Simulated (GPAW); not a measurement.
# PdPt (R-3m) in GPAW: a series of runs

Aim: see how the results for PdPt move with the level of theory and the settings. Levels: PBEsol, AM05, PBE, RPBE. Tasks: optical spectrum.

Program: GPAW 26.7.0. These are calculated values, not measurements. Logs are shortened: lines on timing, memory, paths and dates and some standing lists are left out, and cuts for length are marked. The log counts tension as positive stress, the text compression.

### 1 Starting point

The structure is trigonal, space group R-3m (No. 166). The conventional cell has a = 2.767 Å, b = 2.767 Å, c = 13.681 Å, α = 90.00°, β = 90.00°, γ = 120.00°. Pt (site symmetry -3m) has 6 Pt at 2.77 Å and 6 Pd at 2.78 Å as nearest neighbours. Pd (site symmetry -3m) has 6 Pd at 2.77 Å and 6 Pt at 2.78 Å as nearest neighbours.

The cell comes from a database or a generator and needn't be the stable form of this composition.

### 2 Optical spectrum, PBEsol

The input, run.py:

```python
from ase import Atoms
from ase.dft.bandgap import bandgap
from ase.io import write
from gpaw import GPAW, PW, setup_paths
from gpaw.response.df import DielectricFunction

setup_paths.insert(0, '.')

atoms = Atoms(['Pt', 'Pd'],
              cell=[[1.3834012978, 0.7987071117, 4.5603668681],
                    [-1.3834012978, 0.7987071117, 4.5603668681],
                    [0.0, -1.5974142234, 4.5603668681]],
              scaled_positions=[[0.5, 0.5, 0.5],
                                [0.0, 0.0, 0.0]],
              pbc=True)

calc = GPAW(mode=PW(400),
            xc='PBEsol',
            kpts={'size': (9, 9, 9), 'gamma': True},
            occupations={'name': 'fermi-dirac', 'width': 0.05},
            nbands=29,
            convergence={'density': 1e-06},
            maxiter=150,
            txt='gpaw.txt')
atoms.calc = calc
energy = atoms.get_potential_energy()
calc.write('gs.gpw')
write('result.traj', atoms)
print(f'Energy: {energy:.6f} eV')
print('Fermi level:', round(calc.get_fermi_level(), 4), 'eV')
print(f'Gap: {bandgap(calc)[0]:.4f} eV, direct: {bandgap(calc, direct=True)[0]:.4f} eV')

dense = calc.fixed_density(kpts={'size': (15, 15, 15), 'gamma': True},
                           nbands=42, convergence={'bands': 36, 'eigenstates': 1e-7},
                           update_fermi_level=True, txt='dense.txt')
dense.write('dense.gpw', mode='all')

df = DielectricFunction('dense.gpw', frequencies={'type': 'nonlinear', 'domega0': 0.05, 'omega2': 10},
                        eta=0.1, ecut=50, nbands=36, rate='eta', txt='df.txt')
for direction in ['x', 'z']:
    df.get_dielectric_function(xc='RPA', direction=direction, filename=f'df_{direction}.csv')
```

Potentials or basis: PAW data sets generated in the run's folder for this functional, pw.

Started as:

```sh
> gpaw-setup -f PBEsol Pd Pt
> OMP_NUM_THREADS=1 python run.py
```

gpaw.txt:

```text
__  _  _
 | _ |_)|_||  |
 |__||  | ||/\| - 26.7.0

Input parameters:
  mode=PW(ecut=400.0),
  convergence={'density': 1e-06},
  kpts=MonkhorstPack(size=(9, 9, 9), gamma=True),
  maxiter=150,
  nbands=29,
  occupations=Occupations(name='fermi-dirac', width=0.05),
  xc=XC(name='PBEsol')

Diagonalizing LCAO Hamiltonian
Converting LCAO to pw mode

       Pt

       Pd

Atoms  # Å, Bohr magnetons
|   | symbol |        x |        y |        z |    initial magnetic moments |
|---|--------|----------|----------|----------|-----------------------------|
| 0 |     Pt | 0.000000 | 0.000000 | 6.840550 | ( 0.0000,  0.0000,  0.0000) |
| 1 |     Pd | 0.000000 | 0.000000 | 0.000000 | ( 0.0000,  0.0000,  0.0000) |

Unit cell  # Å
| periodic |         x |         y |        z |  lengths |    angles |
|----------|-----------|-----------|----------|----------|-----------|
|      yes |  1.383401 |  0.798707 | 4.560367 | 4.832047 | 33.272803 |
|      yes | -1.383401 |  0.798707 | 4.560367 | 4.832047 | 33.272803 |
|      yes |  0.000000 | -1.597414 | 4.560367 | 4.832047 | 33.272803 |

Number of symmetries: 12
Symmetry operations  # r_c * U_cc + t_c -> r_c
|    | kind |            matrix            |
|----|------|------------------------------|
|  0 |  E   |  1, 0, 0,  0, 1, 0,  0, 0, 1 |
|  1 |  σ   |  1, 0, 0,  0, 0, 1,  0, 1, 0 |
|  2 |  σ   |  0, 1, 0,  1, 0, 0,  0, 0, 1 |
|  3 |  C3  |  0, 1, 0,  0, 0, 1,  1, 0, 0 |
|  4 |  C3  |  0, 0, 1,  1, 0, 0,  0, 1, 0 |
|  5 |  σ   |  0, 0, 1,  0, 1, 0,  1, 0, 0 |
|  6 |  C2  |  0, 0,-1,  0,-1, 0, -1, 0, 0 |
|  7 |  S6  |  0, 0,-1, -1, 0, 0,  0,-1, 0 |
|  8 |  S6  |  0,-1, 0,  0, 0,-1, -1, 0, 0 |
|  9 |  C2  |  0,-1, 0, -1, 0, 0,  0, 0,-1 |
| 10 |  C2  | -1, 0, 0,  0, 0,-1,  0,-1, 0 |
| 11 |  i   | -1, 0, 0,  0,-1, 0,  0, 0,-1 |

BZ-sampling:
  Number of BZ points: 729
  Number of IBZ points: 85

  Monkhorst-Pack size: [9, 9, 9]
  Monkhorst-Pack shift: [0, 0, 0]

K-points  # in reciprocal-cell coordinates
|     |                                coordinates |     weight |
|-----|--------------------------------------------|------------|
|   0 | (  0.00000000,   0.00000000,   0.00000000) | 0.00137174 |
|   1 | (  0.11111111,   0.00000000,  -0.11111111) | 0.00823045 |
|   2 | (  0.11111111,   0.00000000,   0.00000000) | 0.00823045 |
|   3 | (  0.11111111,   0.11111111,  -0.11111111) | 0.00823045 |
|   4 | (  0.11111111,   0.11111111,   0.00000000) | 0.00823045 |
|   5 | (  0.11111111,   0.11111111,   0.11111111) | 0.00274348 |
|   6 | (  0.22222222,  -0.11111111,  -0.11111111) | 0.00823045 |
|   7 | (  0.22222222,   0.00000000,  -0.22222222) | 0.00823045 |
|   8 | (  0.22222222,   0.00000000,  -0.11111111) | 0.01646091 |
|   9 | (  0.22222222,   0.00000000,   0.00000000) | 0.00823045 |
| ... |                                            |            |
|  84 | (  0.44444444,   0.44444444,   0.44444444) | 0.00274348 |

Plane wave coefficients: 567
Cutoff: 400.0 eV

Spin-components: 1 (collinear spins)
Bands:           29
Projectors:      12
Spin-degeneracy: 2
Datatype:        complex128

Parallelization:
  kpt:    1
  domain: 1
  band:   1

Density:
  Valence electrons: 32.0
  Components: 1
  Grid points: [24 24 24]
  Charge: 0.0  # |e|

Potential:
  Grid points: [24 24 24]

species:
  Pt:
    name:    Platinum
    Z:       78.0
    valence: 16
    core:    62
    charge:  0.0  # [|e|]
    compensation charges:
      type: gauss
      rc: 0.41  # [Å]
      lmax: 2
    cutoffs:
      filter: 2.26  # [Å]
      core: 2.26  # [Å]
    projectors
    | kind |    occ | energy [eV] | rcut [Å] |
    |------|--------|-------------|----------|
    |   6s |  1.000 |      -5.666 |    1.307 |
    |   5p |  6.000 |     -56.073 |    1.371 |
    |   6p |  0.000 |      -0.783 |    1.371 |
    |   5d |  9.000 |      -6.179 |    1.307 |
    |    s |        |      21.545 |    1.307 |
    |    d |        |      21.032 |    1.307 |

    Using partial waves for Pt as LCAO basis

  Pd:
    name:    Palladium
    Z:       46.0
    valence: 16
    core:    30
    charge:  0.0  # [|e|]
    compensation charges:
      type: gauss
      rc: 0.38  # [Å]
      lmax: 2
    cutoffs:
      filter: 2.38  # [Å]
      core: 2.28  # [Å]
    projectors
    | kind |    occ | energy [eV] | rcut [Å] |
    |------|--------|-------------|----------|
    |   5s |  0.000 |      -3.290 |    1.228 |
    |   4p |  6.000 |     -51.151 |    1.360 |
    |   5p |  0.000 |      -0.235 |    1.360 |
    |   4d | 10.000 |      -4.049 |    1.228 |
    |    s |        |      23.922 |    1.228 |
    |    d |        |      23.162 |    1.228 |

    Using partial waves for Pd as LCAO basis

Reference energy: -637396.191187  # eV

eigensolver:
  PPCG
  Converge bands: occupied
  niter=2

density mixing:
  MSR1-Mixer
  Pratt-step length: 0.05
  Maximum mixing coefficient: 0.75
  Old densities: 10
  SVD Regularization: 0.005
  Good broyden scale: 1.0
  Trust region scale: 1.0
  Backstep threshold: 4.0
  History deletion threshold: 6.0
  Fourier metric: weight=20.0, sigma=0.015

occupation numbers:
  Fermi-Dirac:
    width: 0.0500  # eV

poisson solver:
  ecut: 3200.0  # eV

xc functional:
  name: PBEsol with 2 nearest neighbor stencil

convergence criteria:
- Maximum integral of absolute [dens]ity change: 1e-06 electrons / valence electron
- Maximum [total energy] change in last 3 cyles: 0.0005 eV / valence electron
- Maximum integral of absolute [eigenst]ate change: 4e-08 eV^2 / valence electron
maximum number of iterations: 150

SCF iterations
|iter     | |      energy | eigst |  dens |
|---------|-|-------------|-------|-------|
|iter:   1| |  -14.619902 | +0.02 |       |
|iter:   2| |  -13.305778 | -2.30 | -0.98 |
|iter:   3| |  -12.254120 | -1.99 | -1.08 |
|iter:   4| |  -11.994284 | -2.17 | -1.36 |
|iter:   5| |  -11.917056 | -3.34 | -1.66 |
|iter:   6| |  -11.905880 | -4.08 | -2.17 |
|iter:   7| |  -11.903151c| -4.07 | -2.46 |
|iter:   8| |  -11.903187c| -5.23 | -2.86 |
|iter:   9| |  -11.903230c| -6.21 | -3.58 |
|iter:  10| |  -11.903240c| -7.66c| -4.33 |
|iter:  11| |  -11.903242c| -7.58c| -4.89 |
|iter:  12| |  -11.903243c| -8.25c| -5.48 |
|iter:  13| |  -11.903243c| -8.73c| -5.95 |
|iter:  14| |  -11.903243c| -9.22c| -6.83c|

Converged in 14 steps
Energy contributions relative to reference atoms: (reference = -637396.191187)

Energy contributions:
  Kinetic:         -16.651377
  Coulomb:           9.268255
  Zero:             -0.638187
  External:          0.000000
  Xc:               -3.867638
  Entropy:          -0.028591
  Spinorbit:         0.000000
  ----------------------------
  Free energy:     -11.917538
  Extrapolated:    -11.903243

dipole moment: (-0.000000, -0.000000, -40.749247)  # |e|*Ang

Fermi level: 10.409
Eigenvalues  # (at kpt = [0.000, 0.000, 0.000])
| band index |      eig [eV] | occ [0-2] |
|------------|---------------|-----------|
|          0 |       -42.187 |     2.000 |
|        ... |               |           |
|          9 |         6.909 |     2.000 |
|         10 |         7.172 |     2.000 |
|         11 |         7.429 |     2.000 |
|         12 |         7.429 |     2.000 |
|         13 |         9.038 |     2.000 |
|         14 |         9.038 |     2.000 |
[... 8 lines left out ...]
|         23 |        31.464 |     0.000 |
|         24 |        31.670 |     0.000 |
|        ... |               |           |
|         28 |        37.735 |     0.000 |

No gap
No difference between direct/indirect transitions
# Writing to gs.gpw (mode='')
```

It took 8.7 min on 1 thread of Arm Neoverse V2, shared host; peak memory 0.53 GiB.

What came out:

```
Free energy            : -11.9175 eV
Band gap on the k mesh : none (metal or under the smearing width)
```

Dielectric function (mean over the directions given):
| energy (eV) | real part | imaginary part |
| --- | --- | --- |
| 0.51 | -125.92 | 165.29 |
| 0.88 | -59.70 | 58.26 |
| 1.43 | -27.22 | 28.45 |
| 1.89 | -17.12 | 22.69 |
| 2.42 | -11.69 | 13.11 |
| 2.79 | -10.38 | 10.46 |
| 3.30 | -5.79 | 7.98 |
| 3.76 | -5.25 | 6.69 |
| 4.30 | -3.67 | 4.74 |
| 4.79 | -2.66 | 4.45 |
| 5.16 | -2.47 | 3.78 |
| 5.68 | -0.92 | 3.38 |
| 6.15 | -0.79 | 3.72 |
| 6.63 | -1.01 | 3.20 |
| 7.12 | -0.22 | 3.19 |
| 7.55 | -0.29 | 2.80 |
| 8.07 | 0.40 | 2.97 |
| 8.52 | -0.28 | 3.40 |
| 9.08 | 0.10 | 2.77 |
| 9.56 | 0.00 | 2.74 |
| 9.96 | 0.03 | 2.65 |
| 10.46 | 0.12 | 2.24 |
| 10.88 | -0.07 | 2.63 |
| 11.41 | -0.07 | 2.14 |
| 11.96 | 0.21 | 1.98 |
| 12.30 | 0.15 | 2.15 |
| 12.77 | 0.05 | 1.88 |
| 13.36 | 0.12 | 1.93 |
| 13.85 | 0.28 | 1.76 |
| 14.35 | 0.18 | 1.72 |
| 14.73 | 0.10 | 1.66 |
| 15.26 | 0.21 | 1.51 |
| 15.80 | 0.24 | 1.51 |
| 16.36 | 0.23 | 1.32 |
| 16.93 | 0.41 | 1.26 |
| 17.36 | 0.48 | 1.27 |
| 17.96 | 0.58 | 1.25 |
| 18.58 | 0.94 | 1.31 |
| 19.22 | 0.69 | 1.83 |
| 19.87 | 0.38 | 2.03 |

Caveat: the intraband term hangs on this k mesh; the long-wavelength limit can be off by several per cent where d states take part; independent-particle spectra lack excitons; the program warned that so skewed a cell can give wrong results.

### 3 Optical spectrum, AM05

run.py: that of step 2 with these lines changed.

```diff
@@ -17,3 +17,3 @@
 calc = GPAW(mode=PW(400),
-            xc='PBEsol',
+            xc='AM05',
             kpts={'size': (9, 9, 9), 'gamma': True},
```

Potentials or basis: PAW data sets generated in the run's folder for this functional, pw.

Started as:

```sh
> gpaw-setup -f AM05 Pd Pt
> OMP_NUM_THREADS=1 python run.py
```

gpaw.txt:

```text
__  _  _
 | _ |_)|_||  |
 |__||  | ||/\| - 26.7.0

Input parameters:
  mode=PW(ecut=400.0),
  convergence={'density': 1e-06},
  kpts=MonkhorstPack(size=(9, 9, 9), gamma=True),
  maxiter=150,
  nbands=29,
  occupations=Occupations(name='fermi-dirac', width=0.05),
  xc=XC(name='AM05')

Diagonalizing LCAO Hamiltonian
Converting LCAO to pw mode

       Pt

       Pd

Atoms  # Å, Bohr magnetons
|   | symbol |        x |        y |        z |    initial magnetic moments |
|---|--------|----------|----------|----------|-----------------------------|
| 0 |     Pt | 0.000000 | 0.000000 | 6.840550 | ( 0.0000,  0.0000,  0.0000) |
| 1 |     Pd | 0.000000 | 0.000000 | 0.000000 | ( 0.0000,  0.0000,  0.0000) |

Unit cell  # Å
| periodic |         x |         y |        z |  lengths |    angles |
|----------|-----------|-----------|----------|----------|-----------|
|      yes |  1.383401 |  0.798707 | 4.560367 | 4.832047 | 33.272803 |
|      yes | -1.383401 |  0.798707 | 4.560367 | 4.832047 | 33.272803 |
|      yes |  0.000000 | -1.597414 | 4.560367 | 4.832047 | 33.272803 |

Number of symmetries: 12
Symmetry operations  # r_c * U_cc + t_c -> r_c
|    | kind |            matrix            |
|----|------|------------------------------|
|  0 |  E   |  1, 0, 0,  0, 1, 0,  0, 0, 1 |
|  1 |  σ   |  1, 0, 0,  0, 0, 1,  0, 1, 0 |
|  2 |  σ   |  0, 1, 0,  1, 0, 0,  0, 0, 1 |
|  3 |  C3  |  0, 1, 0,  0, 0, 1,  1, 0, 0 |
|  4 |  C3  |  0, 0, 1,  1, 0, 0,  0, 1, 0 |
|  5 |  σ   |  0, 0, 1,  0, 1, 0,  1, 0, 0 |
|  6 |  C2  |  0, 0,-1,  0,-1, 0, -1, 0, 0 |
|  7 |  S6  |  0, 0,-1, -1, 0, 0,  0,-1, 0 |
|  8 |  S6  |  0,-1, 0,  0, 0,-1, -1, 0, 0 |
|  9 |  C2  |  0,-1, 0, -1, 0, 0,  0, 0,-1 |
| 10 |  C2  | -1, 0, 0,  0, 0,-1,  0,-1, 0 |
| 11 |  i   | -1, 0, 0,  0,-1, 0,  0, 0,-1 |

BZ-sampling:
  Number of BZ points: 729
  Number of IBZ points: 85

  Monkhorst-Pack size: [9, 9, 9]
  Monkhorst-Pack shift: [0, 0, 0]

K-points  # in reciprocal-cell coordinates
|     |                                coordinates |     weight |
|-----|--------------------------------------------|------------|
|   0 | (  0.00000000,   0.00000000,   0.00000000) | 0.00137174 |
|   1 | (  0.11111111,   0.00000000,  -0.11111111) | 0.00823045 |
|   2 | (  0.11111111,   0.00000000,   0.00000000) | 0.00823045 |
|   3 | (  0.11111111,   0.11111111,  -0.11111111) | 0.00823045 |
|   4 | (  0.11111111,   0.11111111,   0.00000000) | 0.00823045 |
|   5 | (  0.11111111,   0.11111111,   0.11111111) | 0.00274348 |
|   6 | (  0.22222222,  -0.11111111,  -0.11111111) | 0.00823045 |
|   7 | (  0.22222222,   0.00000000,  -0.22222222) | 0.00823045 |
|   8 | (  0.22222222,   0.00000000,  -0.11111111) | 0.01646091 |
|   9 | (  0.22222222,   0.00000000,   0.00000000) | 0.00823045 |
| ... |                                            |            |
|  84 | (  0.44444444,   0.44444444,   0.44444444) | 0.00274348 |

Plane wave coefficients: 567
Cutoff: 400.0 eV

Spin-components: 1 (collinear spins)
Bands:           29
Projectors:      12
Spin-degeneracy: 2
Datatype:        complex128

Parallelization:
  kpt:    1
  domain: 1
  band:   1

Density:
  Valence electrons: 32.0
  Components: 1
  Grid points: [24 24 24]
  Charge: 0.0  # |e|

Potential:
  Grid points: [24 24 24]

species:
  Pt:
    name:    Platinum
    Z:       78.0
    valence: 16
    core:    62
    charge:  0.0  # [|e|]
    compensation charges:
      type: gauss
      rc: 0.41  # [Å]
      lmax: 2
    cutoffs:
      filter: 2.26  # [Å]
      core: 2.26  # [Å]
    projectors
    | kind |    occ | energy [eV] | rcut [Å] |
    |------|--------|-------------|----------|
    |   6s |  1.000 |      -5.609 |    1.307 |
    |   5p |  6.000 |     -56.052 |    1.371 |
    |   6p |  0.000 |      -0.759 |    1.371 |
    |   5d |  9.000 |      -6.148 |    1.307 |
    |    s |        |      21.603 |    1.307 |
    |    d |        |      21.064 |    1.307 |

    Using partial waves for Pt as LCAO basis

  Pd:
    name:    Palladium
    Z:       46.0
    valence: 16
    core:    30
    charge:  0.0  # [|e|]
    compensation charges:
      type: gauss
      rc: 0.38  # [Å]
      lmax: 2
    cutoffs:
      filter: 2.38  # [Å]
      core: 2.28  # [Å]
    projectors
    | kind |    occ | energy [eV] | rcut [Å] |
    |------|--------|-------------|----------|
    |   5s |  0.000 |      -3.247 |    1.228 |
    |   4p |  6.000 |     -51.084 |    1.360 |
    |   5p |  0.000 |      -0.250 |    1.360 |
    |   4d | 10.000 |      -4.019 |    1.228 |
    |    s |        |      23.964 |    1.228 |
    |    d |        |      23.192 |    1.228 |

    Using partial waves for Pd as LCAO basis

Reference energy: -637211.804770  # eV

eigensolver:
  PPCG
  Converge bands: occupied
  niter=2

density mixing:
  MSR1-Mixer
  Pratt-step length: 0.05
  Maximum mixing coefficient: 0.75
  Old densities: 10
  SVD Regularization: 0.005
  Good broyden scale: 1.0
  Trust region scale: 1.0
  Backstep threshold: 4.0
  History deletion threshold: 6.0
  Fourier metric: weight=20.0, sigma=0.015

occupation numbers:
  Fermi-Dirac:
    width: 0.0500  # eV

poisson solver:
  ecut: 3200.0  # eV

xc functional:
  name: AM05 with 2 nearest neighbor stencil

convergence criteria:
- Maximum integral of absolute [dens]ity change: 1e-06 electrons / valence electron
- Maximum [total energy] change in last 3 cyles: 0.0005 eV / valence electron
- Maximum integral of absolute [eigenst]ate change: 4e-08 eV^2 / valence electron
maximum number of iterations: 150

SCF iterations
|iter     | |      energy | eigst |  dens |
|---------|-|-------------|-------|-------|
|iter:   1| |  -13.956088 | +0.01 |       |
|iter:   2| |  -12.652717 | -2.31 | -0.98 |
|iter:   3| |  -11.617141 | -2.00 | -1.08 |
|iter:   4| |  -11.362828 | -2.17 | -1.36 |
|iter:   5| |  -11.284042 | -3.34 | -1.65 |
|iter:   6| |  -11.273207 | -4.03 | -2.15 |
|iter:   7| |  -11.270783c| -4.05 | -2.44 |
|iter:   8| |  -11.270822c| -5.21 | -2.85 |
|iter:   9| |  -11.270864c| -6.23 | -3.59 |
|iter:  10| |  -11.270875c| -7.67c| -4.31 |
|iter:  11| |  -11.270877c| -7.53c| -4.87 |
|iter:  12| |  -11.270878c| -8.21c| -5.44 |
|iter:  13| |  -11.270878c| -8.71c| -5.93 |
|iter:  14| |  -11.270878c| -9.25c| -6.82c|

Converged in 14 steps
Energy contributions relative to reference atoms: (reference = -637211.804770)

Energy contributions:
  Kinetic:         -16.511606
  Coulomb:           8.974350
  Zero:             -0.591898
  External:          0.000000
  Xc:               -3.127352
  Entropy:          -0.028744
  Spinorbit:         0.000000
  ----------------------------
  Free energy:     -11.285250
  Extrapolated:    -11.270878

dipole moment: (-0.000000, 0.000000, -40.732127)  # |e|*Ang

Fermi level: 10.403
Eigenvalues  # (at kpt = [0.000, 0.000, 0.000])
| band index |      eig [eV] | occ [0-2] |
|------------|---------------|-----------|
|          0 |       -42.209 |     2.000 |
|        ... |               |           |
|          9 |         6.909 |     2.000 |
|         10 |         7.172 |     2.000 |
|         11 |         7.429 |     2.000 |
|         12 |         7.429 |     2.000 |
|         13 |         9.038 |     2.000 |
|         14 |         9.038 |     2.000 |
[... 8 lines left out ...]
|         23 |        31.456 |     0.000 |
|         24 |        31.665 |     0.000 |
|        ... |               |           |
|         28 |        37.705 |     0.000 |

No gap
No difference between direct/indirect transitions
# Writing to gs.gpw (mode='')
```

Run time: 8.8 min. Hardware: 1 thread of Arm Neoverse V2, shared host; peak memory 0.53 GiB.

What came out:

| Quantity | Value |
| --- | --- |
| Free energy | -11.2853 eV |
| Band gap on the k mesh | none (metal or under the smearing width) |

Dielectric function (mean over the directions given):
```tsv
energy (eV)	real part	imaginary part
0.51	-124.36	164.34
1.15	-36.79	40.95
1.77	-16.02	22.93
2.42	-11.62	13.11
3.04	-8.21	8.94
3.69	-5.42	6.65
4.30	-3.65	4.73
4.94	-2.57	4.44
5.53	-1.22	3.19
6.15	-0.78	3.72
6.87	-0.41	2.80
7.55	-0.31	2.79
8.16	0.39	3.04
8.80	-0.02	2.65
9.47	0.04	2.80
10.06	-0.02	2.64
10.67	0.38	2.51
11.31	-0.07	2.21
11.96	0.23	1.97
12.53	0.09	2.04
13.36	0.14	1.93
13.97	0.24	1.88
14.61	0.13	1.75
15.26	0.21	1.52
15.94	0.21	1.48
16.64	0.34	1.25
17.36	0.49	1.28
18.12	0.63	1.24
18.90	0.94	1.79
19.87	0.32	2.03
```

Caveat: the intraband term hangs on this k mesh; the long-wavelength limit can be off by several per cent where d states take part; independent-particle spectra lack excitons; the program warned that so skewed a cell can give wrong results. The run has no spin-orbit coupling, so splittings on Pt are missing.

[end of part 1 of 2]
